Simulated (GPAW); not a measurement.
WC (Qusongite):

```
W C
1.0
     2.90650    0.00000    0.00000
    -1.45325    2.51710    0.00000
     0.00000    0.00000    2.83660
W C
1 1
Cartesian
  0.0000 0.0000 0.0000
  1.4533 0.8390 1.4183
```

* Program: GPAW 26.7.0
* Task: relaxation of cell and atoms
* Functional: PBEsol
* Dispersion: D4
* Potentials or basis: PAW data sets generated in the run's folder for this functional
* Cutoff: 800 eV
* Basis: pw
* k mesh: 7 × 7 × 7
* Occupations: fermi-dirac, width 0.05 eV
* Spin: no spin polarisation

At the start: pressure -7.6 GPa; volume 10.38 Å³/atom.

Task: How do energy, volume and symmetry change on relaxing?

Result: Over 4 steps the energy falls by 4.4 meV/atom and the volume is 10.18 Å³/atom (-1.9 %); space group P-6m2 (No. 187, to 0.05 Å).

The path:
```
step  energy change (eV)  largest force (eV/Å)  pressure (GPa)  volume (Å³)
   1              0.0000                0.0000           -7.64        20.75
   2             -0.0073                0.0000           -3.38        20.53
   3             -0.0088                0.0000            0.06        20.36
   4             -0.0088                0.0000            0.00        20.37
```

Final structure:
```cif
data_structure
_symmetry_space_group_name_H-M 'P 1'
_symmetry_Int_Tables_number 1
_cell_length_a 2.8885
_cell_length_b 2.8885
_cell_length_c 2.8186
_cell_angle_alpha 90.000
_cell_angle_beta 90.000
_cell_angle_gamma 120.000
_cell_volume 20.37
loop_
_atom_site_label
_atom_site_type_symbol
_atom_site_fract_x
_atom_site_fract_y
_atom_site_fract_z
_atom_site_occupancy
W1 W 0.00000 0.00000 0.00000 1
C1 C 0.66667 0.33333 0.50000 1
```

Caveat: the real-space grid changes only in steps as the cell moves; pairwise dispersion overbinds metals, which lowers pressure and volume.

A run of the PBEsol+D4 cell relaxation behind this (2 atoms in its input) took 70 s of wall time on one thread of Arm Neoverse V1. The host was shared with other jobs, which can slow a run.
